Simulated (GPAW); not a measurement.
# YSb (Fm-3m) in GPAW: a series of runs

The runs below take YSb through single point, with LDA, PBE.

All numbers are computed with GPAW 26.7.0; they aren't measurements. Logs are shortened: lines on timing, memory, paths and dates and some standing lists are left out, and cuts for length are marked. The log counts tension as positive stress, the text compression.

## 1. The structure

The structure is cubic, space group Fm-3m (No. 225). Conventional cell: a = 6.190 Å, b = 6.190 Å, c = 6.190 Å, α = 90.00°, β = 90.00°, γ = 90.00°. Around Sb (site symmetry m-3m) lie 6 Y at 3.10 Å. Y (site symmetry m-3m) has 6 Sb at 3.10 Å as nearest neighbours.

## 2. Single point, LDA

The input, run.py:

```python
from ase.dft.bandgap import bandgap
from ase.io import read, write
from ase.units import Bohr, GPa
from gpaw import GPAW, PW
from gpaw.elf import elf_from_dft_calculation

atoms = read('YSb.xyz')

calc = GPAW(mode=PW(600),
            xc='LDA',
            kpts={'size': (8, 8, 8), 'gamma': True},
            occupations={'name': 'methfessel-paxton', 'order': 0, 'width': 0.1},
            nbands=24,
            convergence={'density': 1e-05, 'energy': 1e-05},
            maxiter=150,
            txt='gpaw.txt')
atoms.calc = calc
energy = atoms.get_potential_energy()
forces = atoms.get_forces()
stress = atoms.get_stress()
calc.write('gs.gpw')
write('result.traj', atoms)
print(f'Energy: {energy:.6f} eV')
print('Forces (eV/A):')
print(forces.round(4))
print('Stress (GPa):', (stress / GPa).round(3))
print('Fermi level:', round(calc.get_fermi_level(), 4), 'eV')
print(f'Gap: {bandgap(calc)[0]:.4f} eV, direct: {bandgap(calc, direct=True)[0]:.4f} eV')

# fields on the real-space grid
write('density.cube', atoms, data=calc.get_pseudo_density() * Bohr**3)
write('potential.cube', atoms, data=calc.get_electrostatic_potential())
write('elf.cube', atoms, data=elf_from_dft_calculation(calc).data)
```

The input, YSb.xyz:

```xyz
2
Lattice="0.0000000000 3.0950000000 3.0950000000 3.0950000000 0.0000000000 3.0950000000 3.0950000000 3.0950000000 0.0000000000" Properties=species:S:1:pos:R:3 pbc="T T T"
Sb     0.0000000000      0.0000000000      0.0000000000
Y      3.0950000000      3.0950000000      3.0950000000
```

Potentials or basis: the program's PAW data sets (release 1.2.1) made for this functional, pw.

On the command line:

```
$ OMP_NUM_THREADS=1 python run.py
```

gpaw.txt:

```text
__  _  _
 | _ |_)|_||  |
 |__||  | ||/\| - 26.7.0

Input parameters:
  mode=PW(ecut=600.0),
  convergence={'density': 1e-05, 'energy': 1e-05},
  kpts=MonkhorstPack(size=(8, 8, 8), gamma=True),
  maxiter=150,
  nbands=24,
  occupations=Occupations(name='methfessel-paxton', order=0, width=0.1),
  xc=XC(name='LDA')

Diagonalizing LCAO Hamiltonian
Converting LCAO to pw mode

                Y

       Sb

Atoms  # Å, Bohr magnetons
|   | symbol |        x |        y |        z |    initial magnetic moments |
|---|--------|----------|----------|----------|-----------------------------|
| 0 |     Sb | 0.000000 | 0.000000 | 0.000000 | ( 0.0000,  0.0000,  0.0000) |
| 1 |      Y | 3.095000 | 3.095000 | 3.095000 | ( 0.0000,  0.0000,  0.0000) |

Unit cell  # Å
| periodic |        x |        y |        z |  lengths |    angles |
|----------|----------|----------|----------|----------|-----------|
|      yes | 0.000000 | 3.095000 | 3.095000 | 4.376991 | 60.000000 |
|      yes | 3.095000 | 0.000000 | 3.095000 | 4.376991 | 60.000000 |
|      yes | 3.095000 | 3.095000 | 0.000000 | 4.376991 | 60.000000 |

Number of symmetries: 48
Symmetry operations  # r_c * U_cc + t_c -> r_c
|    | kind |            matrix            |
|----|------|------------------------------|
|  0 |  σ   |  1, 0, 0,  1, 0,-1,  1,-1, 0 |
|  1 |  C2  |  1, 0, 0,  1,-1, 0,  1, 0,-1 |
|  2 |  E   |  1, 0, 0,  0, 1, 0,  0, 0, 1 |
|  3 |  σ   |  1, 0, 0,  0, 0, 1,  0, 1, 0 |
|  4 |  C4  |  1, 0,-1,  1, 0, 0,  1,-1, 0 |
|  5 |  S6  |  1, 0,-1,  1,-1, 0,  1, 0, 0 |
|  6 |  σ   |  1, 0,-1,  0, 1,-1,  0, 0,-1 |
|  7 |  C3  |  1, 0,-1,  0, 0,-1,  0, 1,-1 |
|  8 |  S6  |  1,-1, 0,  1, 0, 0,  1, 0,-1 |
|  9 |  C4  |  1,-1, 0,  1, 0,-1,  1, 0, 0 |
| 10 |  C3  |  1,-1, 0,  0,-1, 1,  0,-1, 0 |
| 11 |  σ   |  1,-1, 0,  0,-1, 0,  0,-1, 1 |
| 12 |  σ   |  0, 1, 0,  1, 0, 0,  0, 0, 1 |
| 13 |  C4  |  0, 1, 0,  0, 1,-1, -1, 1, 0 |
| 14 |  C3  |  0, 1, 0,  0, 0, 1,  1, 0, 0 |
| 15 |  S6  |  0, 1, 0, -1, 1, 0,  0, 1,-1 |
| 16 |  C2  |  0, 1,-1,  1, 0,-1,  0, 0,-1 |
| 17 |  σ   |  0, 1,-1,  0, 1, 0, -1, 1, 0 |
| 18 |  S4  |  0, 1,-1,  0, 0,-1,  1, 0,-1 |
| 19 |  C4  |  0, 1,-1, -1, 1, 0,  0, 1, 0 |
| 20 |  C3  |  0, 0, 1,  1, 0, 0,  0, 1, 0 |
| 21 |  σ   |  0, 0, 1,  0, 1, 0,  1, 0, 0 |
| 22 |  S6  |  0, 0, 1,  0,-1, 1, -1, 0, 1 |
| 23 |  C4  |  0, 0, 1, -1, 0, 1,  0,-1, 1 |
| 24 |  S4  |  0, 0,-1,  1, 0,-1,  0, 1,-1 |
| 25 |  C3  |  0, 0,-1,  0, 1,-1,  1, 0,-1 |
| 26 |  C2  |  0, 0,-1,  0,-1, 0, -1, 0, 0 |
| 27 |  S6  |  0, 0,-1, -1, 0, 0,  0,-1, 0 |
| 28 |  S4  |  0,-1, 1,  1,-1, 0,  0,-1, 0 |
| 29 |  C4  |  0,-1, 1,  0, 0, 1, -1, 0, 1 |
| 30 |  C2  |  0,-1, 1,  0,-1, 0,  1,-1, 0 |
| 31 |  σ   |  0,-1, 1, -1, 0, 1,  0, 0, 1 |
| 32 |  C3  |  0,-1, 0,  1,-1, 0,  0,-1, 1 |
| 33 |  S6  |  0,-1, 0,  0, 0,-1, -1, 0, 0 |
| 34 |  S4  |  0,-1, 0,  0,-1, 1,  1,-1, 0 |
| 35 |  C2  |  0,-1, 0, -1, 0, 0,  0, 0,-1 |
| 36 |  C2  | -1, 1, 0,  0, 1, 0,  0, 1,-1 |
| 37 |  S6  | -1, 1, 0,  0, 1,-1,  0, 1, 0 |
| 38 |  S4  | -1, 1, 0, -1, 0, 1, -1, 0, 0 |
| 39 |  C3  | -1, 1, 0, -1, 0, 0, -1, 0, 1 |
| 40 |  S6  | -1, 0, 1,  0, 0, 1,  0,-1, 1 |
| 41 |  C2  | -1, 0, 1,  0,-1, 1,  0, 0, 1 |
| 42 |  C3  | -1, 0, 1, -1, 1, 0, -1, 0, 0 |
| 43 |  S4  | -1, 0, 1, -1, 0, 0, -1, 1, 0 |
| 44 |  C2  | -1, 0, 0,  0, 0,-1,  0,-1, 0 |
| 45 |  i   | -1, 0, 0,  0,-1, 0,  0, 0,-1 |
| 46 |  σ   | -1, 0, 0, -1, 1, 0, -1, 0, 1 |
| 47 |  C2  | -1, 0, 0, -1, 0, 1, -1, 1, 0 |

BZ-sampling:
  Number of BZ points: 512
[... 64 lines left out ...]
    |    s |        |      14.142 |    1.154 |
    |    p |        |      22.217 |    1.233 |
    |    d |        |      -6.353 |    1.196 |

    Using partial waves for Sb as LCAO basis

  Y:
    name:    Yttrium
    Z:       39.0
    valence: 11
    core:    28
    charge:  0.0  # [|e|]
    compensation charges:
      type: gauss
      rc: 0.40  # [Å]
      lmax: 2
    cutoffs:
      filter: 2.39  # [Å]
      core: 1.70  # [Å]
    projectors
    | kind |    occ | energy [eV] | rcut [Å] |
    |------|--------|-------------|----------|
    |   4s |  2.000 |     -47.976 |    1.328 |
    |   5s |  2.000 |      -4.228 |    1.328 |
    |   4p |  6.000 |     -27.951 |    1.318 |
    |   5p |  0.000 |      -1.496 |    1.318 |
    |   4d |  1.000 |      -2.645 |    1.286 |
    |    d |        |      24.567 |    1.286 |

    Using partial waves for Y as LCAO basis

Reference energy: -268120.322729  # eV

eigensolver:
  PPCG
  Converge bands: occupied
  niter=2

density mixing:
  MSR1-Mixer
  Pratt-step length: 0.05
  Maximum mixing coefficient: 0.75
  Old densities: 10
  SVD Regularization: 0.005
  Good broyden scale: 1.0
  Trust region scale: 1.0
  Backstep threshold: 4.0
  History deletion threshold: 6.0
  Fourier metric: weight=20.0, sigma=0.015

occupation numbers:
  Methfessel-Paxton:
    width: 0.1000  # eV
    order: 0

poisson solver:
  ecut: 4800.0  # eV

xc functional:
  name: None

convergence criteria:
- Maximum integral of absolute [dens]ity change: 1e-05 electrons / valence electron
- Maximum [total energy] change in last 3 cyles: 1e-05 eV / valence electron
- Maximum integral of absolute [eigenst]ate change: 4e-08 eV^2 / valence electron
maximum number of iterations: 150

SCF iterations
|iter     | |      energy | eigst |  dens |
|---------|-|-------------|-------|-------|
|iter:   1| |  -13.016778 | +0.13 |       |
|iter:   2| |  -12.972369 | -2.31 | -1.31 |
|iter:   3| |  -12.805549 | -2.30 | -1.35 |
|iter:   4| |  -12.807063 | -3.52 | -1.94 |
|iter:   5| |  -12.807567 | -4.19 | -2.32 |
|iter:   6| |  -12.807574 | -5.67 | -3.10 |
|iter:   7| |  -12.807576c| -6.72 | -3.93 |
|iter:   8| |  -12.807576c| -8.19c| -4.79 |
|iter:   9| |  -12.807576c| -8.14c| -5.31c|

Converged in 9 steps
Energy contributions relative to reference atoms: (reference = -268120.322729)

Energy contributions:
  Kinetic:          -2.664729
  Coulomb:           1.423108
  Zero:              0.068857
  External:          0.000000
  Xc:              -11.633972
  Entropy:          -0.001678
  Spinorbit:         0.000000
  ----------------------------
  Free energy:     -12.808415
  Extrapolated:    -12.807576

dipole moment: (-22.534218, -22.534218, -22.534218)  # |e|*Ang

Fermi level: 6.502
Eigenvalues  # (at kpt = [0.000, 0.000, 0.000])
| band index |      eig [eV] | occ [0-2] |
|------------|---------------|-----------|
|          0 |       -36.258 |     2.000 |
|        ... |               |           |
|          2 |       -21.330 |     2.000 |
|          3 |       -21.302 |     2.000 |
|          4 |       -21.302 |     2.000 |
|          5 |       -21.302 |     2.000 |
|          6 |       -16.269 |     2.000 |
|          7 |       -16.269 |     2.000 |
[... 8 lines left out ...]
|         16 |         8.221 |     0.000 |
|         17 |         8.221 |     0.000 |
|        ... |               |           |
|         23 |        18.290 |     0.000 |

No gap
No difference between direct/indirect transitions

Forces  # eV/Ang
|        x |        y |        z |
|----------|----------|----------|
| -0.00000 | -0.00000 | -0.00000 |  # Sb   0
|  0.00000 | -0.00000 |  0.00000 |  # Y    1

Stress tensor  # eV/Ang^3
|        x |        y |        z |
|----------|----------|----------|
| 0.025656 | 0.000000 | 0.000000 |
| 0.000000 | 0.025656 | 0.000000 |
| 0.000000 | 0.000000 | 0.025656 |

# Writing to gs.gpw (mode='')
```

stdout:

```text
Energy: -12.807576 eV
Forces (eV/A):
[[-0. -0. -0.]
 [ 0. -0.  0.]]
Stress (GPa): [4.11 4.11 4.11 0.   0.   0.  ]
Fermi level: 6.5016 eV
Gap: 0.0000 eV, direct: 0.0000 eV
```

Run time: 22 s. Hardware: 1 thread of Arm Neoverse V1, shared host; peak memory 0.18 GiB.

Results:

- Free energy: -12.8084 eV
- Pressure: -4.1 GPa
- Band gap on the k mesh: none (metal or under the smearing width)

The run has no spin-orbit coupling, so splittings on Sb are missing.

## 3. Single point, PBE

Changes to run.py since step 2:

```diff
@@ -2,10 +2,9 @@
 from ase.io import read, write
-from ase.units import Bohr, GPa
+from ase.units import GPa
 from gpaw import GPAW, PW
-from gpaw.elf import elf_from_dft_calculation
 
-atoms = read('YSb.xyz')
+atoms = read('POSCAR')
 
 calc = GPAW(mode=PW(600),
-            xc='LDA',
+            xc='PBE',
             kpts={'size': (8, 8, 8), 'gamma': True},
@@ -28,6 +27 @@
 print(f'Gap: {bandgap(calc)[0]:.4f} eV, direct: {bandgap(calc, direct=True)[0]:.4f} eV')
-
-# fields on the real-space grid
-write('density.cube', atoms, data=calc.get_pseudo_density() * Bohr**3)
-write('potential.cube', atoms, data=calc.get_electrostatic_potential())
-write('elf.cube', atoms, data=elf_from_dft_calculation(calc).data)
```

The input, POSCAR:

```
YSb
1.0
    0.0000000000      3.0950000000      3.0950000000
    3.0950000000      0.0000000000      3.0950000000
    3.0950000000      3.0950000000      0.0000000000
Sb Y
1 1
Direct
    0.0000000000      0.0000000000      0.0000000000
    0.5000000000      0.5000000000      0.5000000000
```

Potentials or basis: GPAW PAW data sets (gpaw-data 1.2.1), pw.

On the command line:

```
$ OMP_NUM_THREADS=1 python run.py
```

Wall time 22 s (1 thread of Arm Neoverse V1, shared host); peak memory 0.18 GiB.

Results (log left out):

```yaml
Free_energy: -11.4941 eV
Pressure: 0.2 GPa
Band_gap_on_the_k_mesh: none (metal or under the smearing width)
```

Levels at points of the mesh, in eV from the Fermi level:
| k point | band 11 | band 12 | band 13 | band 14 | band 15 | band 16 |
| --- | --- | --- | --- | --- | --- | --- |
| (0.00, 0.00, 0.00) | 0.74 | 0.74 | 0.74 | 1.13 | 1.13 | 1.13 |
| (0.50, 0.50, 0.00) | -2.87 | -0.73 | -0.73 | -0.40 | 2.53 | 2.93 |
| (0.50, 0.50, 0.50) | -4.15 | -1.75 | -1.75 | 2.92 | 2.92 | 3.17 |

## 4. Single point, LDA

Changes to run.py since step 3:

```diff
@@ -5,8 +5,8 @@
 
-atoms = read('POSCAR')
+atoms = read('YSb.xyz')
 
 calc = GPAW(mode=PW(600),
-            xc='PBE',
+            xc='LDA',
             kpts={'size': (8, 8, 8), 'gamma': True},
-            occupations={'name': 'methfessel-paxton', 'order': 0, 'width': 0.1},
+            occupations={'name': 'methfessel-paxton', 'order': 0, 'width': 0.01},
             nbands=24,
```

YSb.xyz is that of step 2.

Potentials or basis: the program's PAW data sets (release 1.2.1) made for this functional, pw.

On the command line:

```
$ OMP_NUM_THREADS=1 python run.py
```

gpaw.txt:

```text
__  _  _
 | _ |_)|_||  |
 |__||  | ||/\| - 26.7.0

Input parameters:
  mode=PW(ecut=600.0),
  convergence={'density': 1e-05, 'energy': 1e-05},
  kpts=MonkhorstPack(size=(8, 8, 8), gamma=True),
  maxiter=150,
  nbands=24,
  occupations=Occupations(name='methfessel-paxton', order=0, width=0.01),
  xc=XC(name='LDA')

Diagonalizing LCAO Hamiltonian
Converting LCAO to pw mode

                Y

       Sb

Atoms  # Å, Bohr magnetons
|   | symbol |        x |        y |        z |    initial magnetic moments |
|---|--------|----------|----------|----------|-----------------------------|
| 0 |     Sb | 0.000000 | 0.000000 | 0.000000 | ( 0.0000,  0.0000,  0.0000) |
| 1 |      Y | 3.095000 | 3.095000 | 3.095000 | ( 0.0000,  0.0000,  0.0000) |

Unit cell  # Å
| periodic |        x |        y |        z |  lengths |    angles |
|----------|----------|----------|----------|----------|-----------|
|      yes | 0.000000 | 3.095000 | 3.095000 | 4.376991 | 60.000000 |
|      yes | 3.095000 | 0.000000 | 3.095000 | 4.376991 | 60.000000 |
|      yes | 3.095000 | 3.095000 | 0.000000 | 4.376991 | 60.000000 |

Number of symmetries: 48
Symmetry operations  # r_c * U_cc + t_c -> r_c
|    | kind |            matrix            |
|----|------|------------------------------|
|  0 |  σ   |  1, 0, 0,  1, 0,-1,  1,-1, 0 |
|  1 |  C2  |  1, 0, 0,  1,-1, 0,  1, 0,-1 |
|  2 |  E   |  1, 0, 0,  0, 1, 0,  0, 0, 1 |
|  3 |  σ   |  1, 0, 0,  0, 0, 1,  0, 1, 0 |
|  4 |  C4  |  1, 0,-1,  1, 0, 0,  1,-1, 0 |
|  5 |  S6  |  1, 0,-1,  1,-1, 0,  1, 0, 0 |
|  6 |  σ   |  1, 0,-1,  0, 1,-1,  0, 0,-1 |
|  7 |  C3  |  1, 0,-1,  0, 0,-1,  0, 1,-1 |
|  8 |  S6  |  1,-1, 0,  1, 0, 0,  1, 0,-1 |
|  9 |  C4  |  1,-1, 0,  1, 0,-1,  1, 0, 0 |
| 10 |  C3  |  1,-1, 0,  0,-1, 1,  0,-1, 0 |
| 11 |  σ   |  1,-1, 0,  0,-1, 0,  0,-1, 1 |
| 12 |  σ   |  0, 1, 0,  1, 0, 0,  0, 0, 1 |
| 13 |  C4  |  0, 1, 0,  0, 1,-1, -1, 1, 0 |
| 14 |  C3  |  0, 1, 0,  0, 0, 1,  1, 0, 0 |
| 15 |  S6  |  0, 1, 0, -1, 1, 0,  0, 1,-1 |
| 16 |  C2  |  0, 1,-1,  1, 0,-1,  0, 0,-1 |
| 17 |  σ   |  0, 1,-1,  0, 1, 0, -1, 1, 0 |
| 18 |  S4  |  0, 1,-1,  0, 0,-1,  1, 0,-1 |
| 19 |  C4  |  0, 1,-1, -1, 1, 0,  0, 1, 0 |
| 20 |  C3  |  0, 0, 1,  1, 0, 0,  0, 1, 0 |
| 21 |  σ   |  0, 0, 1,  0, 1, 0,  1, 0, 0 |
| 22 |  S6  |  0, 0, 1,  0,-1, 1, -1, 0, 1 |
| 23 |  C4  |  0, 0, 1, -1, 0, 1,  0,-1, 1 |
| 24 |  S4  |  0, 0,-1,  1, 0,-1,  0, 1,-1 |
| 25 |  C3  |  0, 0,-1,  0, 1,-1,  1, 0,-1 |
| 26 |  C2  |  0, 0,-1,  0,-1, 0, -1, 0, 0 |
| 27 |  S6  |  0, 0,-1, -1, 0, 0,  0,-1, 0 |
| 28 |  S4  |  0,-1, 1,  1,-1, 0,  0,-1, 0 |
| 29 |  C4  |  0,-1, 1,  0, 0, 1, -1, 0, 1 |
| 30 |  C2  |  0,-1, 1,  0,-1, 0,  1,-1, 0 |
| 31 |  σ   |  0,-1, 1, -1, 0, 1,  0, 0, 1 |
| 32 |  C3  |  0,-1, 0,  1,-1, 0,  0,-1, 1 |
| 33 |  S6  |  0,-1, 0,  0, 0,-1, -1, 0, 0 |
| 34 |  S4  |  0,-1, 0,  0,-1, 1,  1,-1, 0 |
[... 107 lines left out ...]
    |    d |        |      24.567 |    1.286 |

    Using partial waves for Y as LCAO basis

Reference energy: -268120.322729  # eV

eigensolver:
  PPCG
  Converge bands: occupied
  niter=2

density mixing:
  MSR1-Mixer
  Pratt-step length: 0.05
  Maximum mixing coefficient: 0.75
  Old densities: 10
  SVD Regularization: 0.005
  Good broyden scale: 1.0
  Trust region scale: 1.0
  Backstep threshold: 4.0
  History deletion threshold: 6.0
  Fourier metric: weight=20.0, sigma=0.015

occupation numbers:
  Methfessel-Paxton:
    width: 0.0100  # eV
    order: 0

poisson solver:
  ecut: 4800.0  # eV

xc functional:
  name: None

convergence criteria:
- Maximum integral of absolute [dens]ity change: 1e-05 electrons / valence electron
- Maximum [total energy] change in last 3 cyles: 1e-05 eV / valence electron
- Maximum integral of absolute [eigenst]ate change: 4e-08 eV^2 / valence electron
maximum number of iterations: 150

SCF iterations
|iter     | |      energy | eigst |  dens |
|---------|-|-------------|-------|-------|
|iter:   1| |  -13.016873 | +0.13 |       |
|iter:   2| |  -12.971791 | -2.32 | -1.31 |
|iter:   3| |  -12.805488 | -2.28 | -1.35 |
|iter:   4| |  -12.806568 | -3.42 | -1.95 |
|iter:   5| |  -12.807063 | -4.16 | -2.30 |
|iter:   6| |  -12.807082 | -5.53 | -3.02 |
|iter:   7| |  -12.807084c| -6.65 | -3.97 |
|iter:   8| |  -12.807084c| -8.09c| -4.71 |
|iter:   9| |  -12.807084c| -7.97c| -5.31c|

Converged in 9 steps
Energy contributions relative to reference atoms: (reference = -268120.322729)

Energy contributions:
  Kinetic:          -2.665206
  Coulomb:           1.423831
  Zero:              0.068873
  External:          0.000000
  Xc:              -11.634516
  Entropy:          -0.000132
  Spinorbit:         0.000000
  ----------------------------
  Free energy:     -12.807150
  Extrapolated:    -12.807084

dipole moment: (-22.534222, -22.534222, -22.534222)  # |e|*Ang

Fermi level: 6.493
Eigenvalues  # (at kpt = [0.000, 0.000, 0.000])
| band index |      eig [eV] | occ [0-2] |
|------------|---------------|-----------|
|          0 |       -36.257 |     2.000 |
|        ... |               |           |
|          2 |       -21.329 |     2.000 |
|          3 |       -21.302 |     2.000 |
|          4 |       -21.302 |     2.000 |
|          5 |       -21.302 |     2.000 |
|          6 |       -16.268 |     2.000 |
|          7 |       -16.268 |     2.000 |
[... 8 lines left out ...]
|         16 |         8.221 |     0.000 |
|         17 |         8.221 |     0.000 |
|        ... |               |           |
|         23 |        18.290 |     0.000 |

No gap
No difference between direct/indirect transitions

Forces  # eV/Ang
|        x |        y |        z |
|----------|----------|----------|
|  0.00000 | -0.00000 | -0.00000 |  # Sb   0
| -0.00000 |  0.00000 |  0.00000 |  # Y    1

Stress tensor  # eV/Ang^3
|        x |         y |         z |
|----------|-----------|-----------|
| 0.025658 |  0.000000 |  0.000000 |
| 0.000000 |  0.025658 | -0.000000 |
| 0.000000 | -0.000000 |  0.025658 |

# Writing to gs.gpw (mode='')
```

stdout:

```text
Energy: -12.807084 eV
Forces (eV/A):
[[ 0. -0. -0.]
 [-0.  0.  0.]]
Stress (GPa): [ 4.111  4.111  4.111 -0.     0.     0.   ]
Fermi level: 6.4932 eV
Gap: 0.0000 eV, direct: 0.0000 eV
```

It took 22 s on 1 thread of Arm Neoverse V1, shared host; peak memory 0.18 GiB.

What came out:

* Free energy: -12.8071 eV
* Pressure: -4.1 GPa
* Band gap on the k mesh: none (metal or under the smearing width)

## 5. Overview

| level | potentials or basis | smearing | gap on the mesh (eV) | pressure (GPa) |
| --- | --- | --- | --- | --- |
| LDA | the program's PAW data sets (release 1.2.1) made for this functional, pw | gaussian 0.1 eV | none | -4.1 |
| PBE | GPAW PAW data sets (gpaw-data 1.2.1), pw | gaussian 0.1 eV | none | 0.2 |
| LDA | the program's PAW data sets (release 1.2.1) made for this functional, pw | gaussian 0.01 eV | none | -4.1 |

Alike in all rows: task single point; no spin polarisation; cell as given; k mesh 8 × 8 × 8; cutoff (eV) 600.

Total energies depend on the potentials used, so only differences within one code and one set of settings carry meaning.
